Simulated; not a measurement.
# NbC: response to strain

Aim: deform NbC (equal xy, yz and zx engineering shear strains of +1 %) and compute stress, forces and field gradients with LAPW, PAW and all-electron datasets made for the crystal.

Method: DFT PBE, scalar-relativistic.

### 1 Starting point

The structure is cubic, space group Fm-3m (No. 225). Conventional cell: a = 4.400 Å, b = 4.400 Å, c = 4.400 Å, α = 90.00°, β = 90.00°, γ = 90.00°. Nb (site symmetry m-3m) is surrounded by 6 C at 2.20 Å. C (site symmetry m-3m) has 6 Nb at 2.20 Å as nearest neighbours.

Coordinates:

```xyz
2
Lattice="0.0000 2.2000 2.2000 2.2000 0.0000 2.2000 2.2000 2.2000 0.0000" Properties=species:S:1:pos:R:3 pbc="T T T"
Nb    0.0000    0.0000    0.0000
C     2.2000    2.2000    2.2000
```

Atoms are numbered in the order of the input: Nb1, C2.

### 2 The deformed structure

Space group Fm-3m before, R-3m after.

### 3 All-electron LAPW

Input file input.yaml:

```yaml
crystal:
  lattice:
    - [0.022, 2.211, 2.211]
    - [2.211, 0.022, 2.211]
    - [2.211, 2.211, 0.022]
  atoms:
    - { symbol: Nb, position: [0.0, 0.0, 0.0] }
    - { symbol: C, position: [0.5, 0.5, 0.5] }
kpoints:
  mp_grid: { grid: [14, 14, 14] }
  band_path:
    path:
      - [0.0, 0.0, 0.0]
      - [0.5, 0.5, 0.5]
      - [0.247543133, 0.5, 0.752456867]
      - [-0.247543133, 0.247543133, 0.5]
      - [0.0, 0.0, 0.5]
      - [0.0, 0.0, 0.0]
      - [-0.3737715665, 0.0, 0.3737715665]
      - [0.0, 0.3737715665, 0.6262284335]
      - [0.0, 0.5, 0.5]
    npoints: 5
scf:
  occupations: { method: fermi_dirac, width: 0.08 }
hamiltonian:
  xc: pbe
  pseudopotentials: { kind: all_electron, lapw: { basis_error: 0.00025 } }
output:
  forces: true
  stress: true
  eigenvalues: true
```

Started as:

```
$ dft run input.yaml --threads 1 --pin off --max-ram 3072MiB --backend cpu --events-out ev --progress --plain --runs-dir out
```

Log, cut to the lines that bear on the results:

```text
LAPW: plane waves up to 9.519 Å⁻¹, error target 2.5e-4 eV per atom; small_component_spin mean_spin; C in spheres of 0.974 Å, 6 of its electrons in bands, Dirac shells []; Nb in spheres of 1.226 Å, 31 of its electrons in bands, Dirac shells []
[...]
Pseudopotentials: kind: all_electron
Pseudopotential: Nb, LAPW, valence charge 31, Koelling and Harmon's equation, gaussian nucleus
Pseudopotential: C, LAPW, valence charge 6, Koelling and Harmon's equation, gaussian nucleus
Functional definition: PBE
[...]
Crystal: 2 atoms, lattice volume = 21.294 Å³
Basis set: ecut = 345.24347587290526 eV, 331 PW (Γ), exchange–correlation at level 2
Bands: 23, of which v1, the nominal top of the filled ones, is band 19 counted from 1 (18 counted from 0)
Symmetry: 12 space group operations
Space group: R-3m (ITA 166), of the structure as read, at distance tolerance 2.8e-5 Å
k-points: 288 of 2744
[...]
SCF iter   1: F=—  HF=-104987.285196 eV  |F-HF|=—  |Δ(HF+E_count)|=         —  Δρ=1.85e-1  dr2=9.21e0  ethr=2.49e-2  ⟨swp⟩=2.0  Hψ=42225  notcnv=0
[...]
the basis was enlarged: its passes take 245.8 KiB over the memory plan, 1 of 1 planned eigensolver slots
[...]
SCF iter  10: F=-104983.606303 eV  HF=-104983.606303 eV  |F-HF|=3.78e-10  |Δ(HF+E_count)|=   5.86e-8  Δρ=4.12e-6  dr2=3.21e-9  ethr=7.02e-10  ⟨swp⟩=2.0  Hψ=21560  notcnv=0
[...]
NSCF: frozen V_eff on 41 k-points
SCF converged after 10 iterations
Free energy (F): -104983.606303 eV
[...]
E sigma→0 (E₀):  -104983.599375 eV
Entropy (-TS):   -0.013854 eV (-6.927 meV/atom)
Fermi energy:    21.753322 eV
[...]
--- Forces (eV/Å), atoms counted from 1 ---
  atom   1  Nb    -0.00000000     0.00000000     0.00000000
  atom   2  C     -0.00000000     0.00000000     0.00000000
[...]
--- Stress (GPa, compression-positive) ---
       19.506737      -1.827807      -1.827807
       -1.827807      19.506737      -1.827807
       -1.827807      -1.827807      19.506737
  P = ⅓ Tr σ = 19.5067 GPa (195.067 kbar)
--- Band table (eV; the first three rows and the last of 288) ---
[...]
```

It took 80 s on 1 thread of Intel Xeon Platinum 8375C at 2.90GHz (Ice Lake), shared host; peak memory 1 GiB.

Result: pressure 19.51 GPa; no gap.

### 4 PAW on the default files

Input file input.yaml:

```yaml
crystal:
  lattice:
    - [0.022, 2.211, 2.211]
    - [2.211, 0.022, 2.211]
    - [2.211, 2.211, 0.022]
  atoms:
    - { symbol: Nb, position: [0.0, 0.0, 0.0] }
    - { symbol: C, position: [0.5, 0.5, 0.5] }
kpoints:
  mp_grid: { grid: [14, 14, 14] }
scf:
  occupations: { method: fermi_dirac, width: 0.08 }
hamiltonian:
  xc: pbe
  pseudopotentials: { kind: paw }
output:
  forces: true
  stress: true
  eigenvalues: true
  efg: { contact_densities: true }
```

Started as:

```
$ dft run input.yaml --threads 1 --pin off --max-ram 3072MiB --backend cpu --events-out ev --progress --plain --runs-dir out
```

Log, cut to the lines that bear on the results:

```text
Nb: output.efg is read without spin–orbit coupling, which moves field gradients at and beside such atoms by some per cent and up to a factor of two; PAW files take it under magnetization.noncollinear and magnetization.spin_orbit
[...]
Pseudopotentials: kind: paw
Pseudopotential: Nb, paw, valence charge 13, recommended cutoff 420 eV (normal)
Pseudopotential: C, paw, valence charge 4, recommended cutoff 420 eV (normal)
[... 1 set-up line as earlier in the session ...]
[...]
Crystal: 2 atoms, lattice volume = 21.294 Å³
Basis set: ecut = 420 eV, 411 PW (Γ), exchange–correlation on 48×48×48 points (8 copies of the dense FFT grid, shifted against one another)
Bands: 13, of which v1, the nominal top of the filled ones, is band 9 counted from 1 (8 counted from 0)
[... 2 set-up lines as earlier in the session ...]
k-points: 288 of 2744
[...]
  atom   1  Nb     0.00000000    -0.00000000     0.00000000
  atom   2  C      0.00000000     0.00000000     0.00000000
[...]
--- Stress (GPa, compression-positive) ---
       19.544550      -1.826785      -1.826785
       -1.826785      19.544550      -1.826785
       -1.826785      -1.826785      19.544550
  P = ⅓ Tr σ = 19.5446 GPa (195.446 kbar)
--- PAW observables at the nuclei: V_zz in 10²¹ V/m², potentials from the cell's mean, atoms counted from 1 ---
  atom   1  Nb V_zz =    +0.170462   η = 0.0000   by run symmetry: allowed
            electrostatic potential = -6145.662567 V   contact ρ = 540910.563734 e/Å³
  atom   2  C  V_zz =    +0.011428   η = 0.0000   by run symmetry: allowed
            electrostatic potential = -427.764757 V   contact ρ = 869.317430 e/Å³
--- Band table (eV; the first three rows and the last of 288) ---
  k-point 0: bands = ["-35.8416", "-11.5421", "-11.5160", "-11.5160", "6.1195", "18.2729", "18.4785", "18.4785", "19.4572", "19.5687", "19.5687", "20.2060", "20.2060", "27.9879", "29.7533", "42.7183", "42.8932"]
[...]
```

It took 6.8 s on 1 thread of Intel Xeon Platinum 8375C at 2.90GHz (Ice Lake), shared host; peak memory 0.45 GiB.

Result: pressure 19.54 GPa; no gap; Vzz Nb1 0.17 (η = 0.00), C2 0.01 (η = 0.00) (10²¹ V/m²).

### 5 All-electron PAW on datasets made for the crystal

Changes to input.yaml since step 4:

```diff
@@ -14,3 +14,3 @@
   xc: pbe
-  pseudopotentials: { kind: paw }
+  pseudopotentials: { kind: all_electron, datasets: crystal }
 output:
```

Started as:

```
$ dft run input.yaml --threads 1 --pin off --max-ram 3072MiB --backend cpu --events-out ev --progress --plain --runs-dir out
```

Log, cut to the lines that bear on the results:

```text
[...]
band count auto-derived: 15 (N_el = 17.0; filled up to band 9; 13 by the electrons, moments and atoms)
Nb: output.efg is read without spin–orbit coupling, which moves field gradients at and beside such atoms by some per cent and up to a factor of two; PAW files take it under magnetization.noncollinear and magnetization.spin_orbit
[...]
[... 1 set-up line as earlier in the session ...]
Pseudopotential: Nb, paw, valence charge 13, recommended cutoff 340 eV (normal), Koelling and Harmon's equation, gaussian nucleus
Pseudopotential: C, paw, valence charge 4, recommended cutoff 340 eV (normal), Koelling and Harmon's equation, gaussian nucleus
[... 1 set-up line as earlier in the session ...]
[...]
Crystal: 2 atoms, lattice volume = 21.294 Å³
Basis set: ecut = 340 eV, 313 PW (Γ), exchange–correlation on 40×40×40 points (8 copies of the dense FFT grid, shifted against one another)
[...]
--- Forces (eV/Å), atoms counted from 1 ---
  atom   1  Nb     0.00000000     0.00000000    -0.00000000
  atom   2  C      0.00000000     0.00000000     0.00000000
[...]
--- Stress (GPa, compression-positive) ---
       19.507876      -1.827859      -1.827859
       -1.827859      19.507876      -1.827859
       -1.827859      -1.827859      19.507876
  P = ⅓ Tr σ = 19.5079 GPa (195.079 kbar)
--- PAW observables at the nuclei: V_zz in 10²¹ V/m², potentials from the cell's mean, atoms counted from 1 ---
  atom   1  Nb V_zz =    +0.169560   η = 0.0000   by run symmetry: allowed
            electrostatic potential = -6145.706400 V   contact ρ = 540970.323073 e/Å³
  atom   2  C  V_zz =    +0.009230   η = 0.0000   by run symmetry: allowed
            electrostatic potential = -427.765920 V   contact ρ = 869.467041 e/Å³
--- Band table (eV; the first three rows and the last of 288) ---
  k-point 0: bands = ["-33.9393", "-9.6373", "-9.6112", "-9.6112", "8.0247", "20.1764", "20.3821", "20.3821", "21.3601", "21.4720", "21.4720", "22.1079", "22.1079", "29.9084"]
[...]
```

Run time: 26 s. Hardware: 1 thread of Intel Xeon Platinum 8375C at 2.90GHz (Ice Lake), shared host; peak memory 0.69 GiB.

In short: pressure 19.51 GPa; no gap; Vzz Nb1 0.17 (η = 0.00), C2 0.01 (η = 0.00) (10²¹ V/m²).

### 6 Stress and forces compared

Stress (GPa, compression positive):

```csv
method,xx,yy,zz,yz,xz,xy
LAPW,19.51,19.51,19.51,-1.83,-1.83,-1.83
PAW,19.54,19.54,19.54,-1.83,-1.83,-1.83
crystal datasets,19.51,19.51,19.51,-1.83,-1.83,-1.83
```

```
          method  pressure (GPa)  Vzz Nb1 (10²¹ V/m²)  Vzz C2 (10²¹ V/m²)  SCF cycles, all passes
            LAPW           19.51                    –                   –                      10
             PAW           19.54                 0.17                0.01                       6
crystal datasets           19.51                 0.17                0.01                       9
```

### 7 Summary of results

| quantity | value |
| --- | --- |
| pressure | LAPW 19.51, PAW 19.54, crystal datasets 19.51 GPa |
| largest shear or deviatoric stress (LAPW) | 1.83 GPa |

What this shows: The largest part of the stress beyond the pressure is 1.83 GPa in size; the atoms are carried along and not relaxed. No run of the undeformed cell stands beside it, so the pressure holds what the given cell had before the change. PAW: stress within 0.04 GPa of LAPW. Crystal datasets: stress within 0.01 GPa of LAPW.
